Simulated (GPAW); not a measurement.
**Hf in GPAW: the effect of target pressure**

Crystal: Hf.

```
Hf
1.0
     3.19670    0.00000    0.00000
    -1.59835    2.76842    0.00000
     0.00000    0.00000    5.05780
Hf
2
Direct
  0.66667 0.33333 0.75000
  0.33333 0.66667 0.25000
```

Alike in all runs:

- Program: GPAW 26.7.0
- Task: relaxation of cell and atoms
- Functional: PBEsol
- Potentials or basis: PAW data sets generated in the run's folder for this functional
- Cutoff: 600 eV
- Basis: pw
- k mesh: 7 × 7 × 4
- Occupations: fermi-dirac, width 0.05 eV
- Spin: no spin polarisation

Each run relaxes the cell or the atoms first.

```tsv
target pressure	target pressure	relaxed volume (Å³/atom)
0 GPa	-	21.76
2 GPa	2 GPa	21.41
5 GPa	5 GPa	?
10 GPa	10 GPa	20.16
20 GPa	20 GPa	18.92
30 GPa	30 GPa	17.95
```

Question: What does the run with target pressure 5 GPa give?

Answer: Relaxed volume 20.91 Å³/atom.

Worked out: In Murnaghan's law V^(-B') rises as a straight line in P. The other rows fit best with B' = 2.9, V0 = 21.77 Å³/atom and B0 = 116 GPa, which gives 20.90 Å³/atom at 5 GPa, against the run's 20.91.

Caveats: the real-space grid changes only in steps as the cell moves; the volume moved by over 15 % at a fixed basis, so the end points are rough (some runs).

Timing: 6 timed runs behind this (PBEsol cell relaxation; inputs of 2 atoms) took 52 to 70 s of wall time each (median 62 s), on one thread of Intel Xeon Platinum 8488C (Sapphire Rapids). The hosts were shared with other jobs.
